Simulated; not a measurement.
# CoPtO₂ (R-3m), random displacements

All numbers below come from an electronic-structure code, DFT PBEsol, scalar-relativistic, plane waves, PAW. The runs took a 420 eV cutoff, a Γ-centred 18×18×18 mesh and Gaussian smearing (0.15 eV). Spin–orbit coupling is left out, which matters for the heavy elements here. No spin polarisation. A magnetic state may lie lower. Energies are free energies at this smearing, counted from the undisturbed cell; pressure is positive in compression.

The undisturbed cell (relaxed at this level; it needn't be the usual structure):

```
CELL_PARAMETERS angstrom
1.40509 0.81123 5.89887
-1.40509 0.81123 5.89887
0.00000 -1.62246 5.89887
ATOMIC_POSITIONS crystal
Co 0.50000 0.50000 0.50000
Pt 0.00000 0.00000 0.00000
O 0.88776 0.88776 0.88776
O 0.11224 0.11224 0.11224
```

After a displacement of all atoms with no net shift and a strain of the cell, the run gives ΔE = 62.5 meV/atom; stress (xx, yy, zz, yz, xz, xy; compression positive) (-0.84, -7.74, 3.55, 1.51, 2.13, -0.55) GPa.

```tsv
atom	Fx (eV/Å)	Fy	Fz
Co1	2.893	0.590	0.392
Pt2	0.290	-0.347	-0.208
O3	-1.515	-0.090	-0.568
O4	-1.667	-0.153	0.384
```

(1) Which displacements (Å, in the unstrained cell) and strain were applied?

Answers

(1)
| atom | ux | uy | uz |
| --- | --- | --- | --- |
| Co1 | -0.08 | -0.04 | -0.01 |
| Pt2 | 0.02 | 0.05 | 0.01 |
| O3 | 0.04 | -0.02 | 0.02 |
| O4 | 0.02 | 0.01 | -0.02 |
Strain (Voigt, engineering shear): (-0.0082, 0.0284, -0.0029, -0.0228, -0.0252, 0.0032).

Cost: 1 run of about 3.4 core-minutes, on Intel Xeon 6975P-C (Granite Rapids) (shared hosts).